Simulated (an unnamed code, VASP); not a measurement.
Two plane-wave programs on TiSi

Contents of INCAR:

```
PREC = Accurate
ENCUT = 600
EDIFF = 1E-6
ISMEAR = -1
SIGMA = 0.05
LREAL = False
LASPH = True
NELM = 80
ALGO = Normal
ISIF = 2
LWAVE = False
LCHARG = False
LMAXMIX = 4
GGA = PE
```

Contents of KPOINTS:

```
Automatic mesh
0
Gamma
  7 10 10
```

Contents of POSCAR:

```
TiSi
1.0
    3.7989490000      0.0000000000      0.0000000000
    0.0000000000      1.8066970000      2.1394810000
    0.0000000000     -1.8066970000      2.1394810000
Ti Si
1 1
Direct
    0.0000000000      0.0448360000      0.0448360000
    0.5000000000      0.5566640000      0.5566640000
```

Contents of KPOINTS_OPT:

```
path GXSRAZGYX1A1TY,ZT
20
line-mode
reciprocal
 0.0000000000  0.0000000000  0.0000000000  G
 0.0000000000  0.4282763720 -0.4282763720  X

 0.0000000000  0.4282763720 -0.4282763720  X
 0.0000000000  0.0000000000 -0.5000000000  S

 0.0000000000  0.0000000000 -0.5000000000  S
-0.5000000000  0.0000000000 -0.5000000000  R

-0.5000000000  0.0000000000 -0.5000000000  R
-0.5000000000  0.4282763720 -0.4282763720  A

-0.5000000000  0.4282763720 -0.4282763720  A
-0.5000000000  0.0000000000  0.0000000000  Z

-0.5000000000  0.0000000000  0.0000000000  Z
 0.0000000000  0.0000000000  0.0000000000  G

 0.0000000000  0.0000000000  0.0000000000  G
 0.0000000000 -0.5000000000 -0.5000000000  Y

 0.0000000000 -0.5000000000 -0.5000000000  Y
 0.0000000000 -0.4282763720 -0.5717236280  X1

 0.0000000000 -0.4282763720 -0.5717236280  X1
-0.5000000000 -0.4282763720 -0.5717236280  A1

-0.5000000000 -0.4282763720 -0.5717236280  A1
-0.5000000000 -0.5000000000 -0.5000000000  T

-0.5000000000 -0.5000000000 -0.5000000000  T
 0.0000000000 -0.5000000000 -0.5000000000  Y

-0.5000000000  0.0000000000  0.0000000000  Z
-0.5000000000 -0.5000000000 -0.5000000000  T
```

input.yaml

```yaml
crystal:
  lattice:
    - [3.798949, 0.0, 0.0]
    - [0.0, 1.806697, 2.139481]
    - [0.0, -1.806697, 2.139481]
  atoms:
    - { symbol: Ti, position: [0.0, 0.044836, 0.044836] }
    - { symbol: Si, position: [0.5, 0.556664, 0.556664] }
hamiltonian:
  xc: pbe
  pseudopotentials: { kind: paw }
kpoints:
  mp_grid: { grid: [7, 10, 10] }
  band_path:
    path:
      - [[0.0, 0.0, 0.0], [0.0, 0.428276372, -0.428276372], [0.0, 0.0, -0.5], [-0.5, 0.0, -0.5], [-0.5, 0.428276372, -0.428276372], [-0.5, 0.0, 0.0], [0.0, 0.0, 0.0], [0.0, -0.5, -0.5], [0.0, -0.428276372, -0.571723628], [-0.5, -0.428276372, -0.571723628], [-0.5, -0.5, -0.5], [0.0, -0.5, -0.5]]
      - [[-0.5, 0.0, 0.0], [-0.5, -0.5, -0.5]]
    npoints: 14
scf:
  occupations: { method: fermi_dirac, width: 0.05 }
  n_extra_bands: 6
output:
  forces: true
  stress: true
  eigenvalues: true
  fatbands: false
  write_density: true
  write_potential: true
  elf: true
  volumetric_format: npy
```

The cell comes from a database or a generator and needn't be the stable form of this composition.

Alike in both runs: task band structure; functional PBE; k mesh 7 × 10 × 10; occupations fermi-dirac, width 0.05 eV; no spin polarisation.

|  | VASP | unnamed code |
| --- | --- | --- |
| version | VASP 6.6.1 | unnamed code |
| potentials or method | VASP PAW PBE potentials, release 64 (Ti_pv, Si) | unnamed-code PAW |
| plane-wave cutoff (eV) | 600 | 420 |
| valence electrons in the cell | 14 | 16 |

```tsv
	VASP	unnamed code	unnamed code less VASP
gap on the k mesh at the Fermi level (eV)	none	none	-
pressure (GPa)	-0.1	-0.1	-0.01
largest component of the traceless stress (GPa)	1.06	1.03	-0.035
rms of the force components (eV/Å)	0.026	0.026	0.0000
```

Atom by atom the forces differ by 0.000 eV/Å (rms over components). A gap of «none» marks a metal or a gap that the smearing closes. The two sets of potentials don't hold the same shells in valence.

Time and hardware:

- unnamed code: 5.3 s of wall time on 2 threads of an Arm Neoverse V1, started by `dft run input.yaml --threads 2 --pin off --max-ram 5632MiB --backend cpu --events-out ev --progress --plain --runs-dir out`.

Each run was timed once on a host shared with other jobs, which can slow it. A run may also have computed things that aren't shown. The unnamed code was a development build.
